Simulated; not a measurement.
MnGa (P-6m2)

All numbers below come from DFT r2SCAN, scalar-relativistic, plane waves, PAW.

Plane waves to 500 eV, a k mesh through Γ of 18×18×10 on the computed 2-atom cell and Gaussian smearing (0.10 eV); collinear spin from starting moments 3.8 -0.15 μB.

The structure is relaxed at this level of theory with its symmetry kept. Whether it is the stable form of this composition wasn't checked.

```
Mn Ga
1.0
     2.85151    0.00000    0.00000
    -1.42576    2.46948    0.00000
     0.00000    0.00000    4.16507
Mn Ga
1 1
Direct
  0.00000 0.00000 0.00000
  0.33333 0.66667 0.50000
```

| Quantity | Value |
| --- | --- |
| Space group | P-6m2 (No. 187) |
| Volume per atom | 14.66 Å³ |
| Formation energy from the elements' standard states (uncorrected) | -0.163 eV/atom |
| Generalised Kohn–Sham band gap | none (metal) |
| Density of states at the Fermi level | 1.38 states/eV per cell |
| Löwdin character within 0.5 eV of the Fermi level | Mn 3d 66 %, Ga 4p 20 %, unprojected 6 % |
| Bader charges (e) | Mn (1 in the cell) 0.29, Ga (1 in the cell) -0.29 |
| Total moment | 3.27 μB per cell |
| Site moments (μB; atoms counted from 1 over the whole cell) | Mn (atom 1) 3.46, Ga (atom 2) -0.14 |

The state reached may not be the lowest one. Only parallel moments were tried here.

Only this magnetic start was tried.

Timing: 3 timed runs behind this (inputs of 2 to 29 atoms) needed 46 s to 5.1 min of wall time each, on 1 to 8 threads of Arm Neoverse N1 (where recorded). Some hosts were shared, so the times are rough. The program was a development build.
